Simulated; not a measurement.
## Property card for CdO

All numbers below come from an electronic-structure code, DFT PBE, scalar-relativistic, plane waves, PAW.

Settings: cutoff 420 eV, Γ-centred mesh 16×16×16 on the computed 2-atom cell, Gaussian smearing of 0.10 eV; no spin polarisation.

The structure is relaxed at this level of theory with its symmetry kept.

```
Cd O
1.0
     0.00000    2.38384    2.38384
     2.38384    0.00000    2.38384
     2.38384    2.38384    0.00000
Cd O
1 1
Direct
  0.00000 0.00000 0.00000
  0.50000 0.50000 0.50000
```

- Space group: Fm-3m (No. 225)
- Volume per atom: 91.4 bohr³
- Formation energy from the elements' standard states (uncorrected): -1.010 eV/atom
- Kohn–Sham band gap: zero, with almost no states at the Fermi level
- Density of states at the Fermi level: 0.01 states/eV per cell (so small that it hangs on the mesh: a semimetal, or crossings between mesh points)
- Löwdin character within 0.5 eV of the Fermi level: O 2p 85 %, Cd 4d 11 %
- Bader charges (e): Cd (1 in the cell) 1.17, O (1 in the cell) -1.17

Run times: 3 timed runs behind this (inputs of 2 atoms) took 8.8 to 39 s of wall time each, on one thread of AMD EPYC 9R45 (Zen 5), where recorded. Of these: PBE single point, 8.8 s. Some hosts were shared with other jobs. The program was a development build.
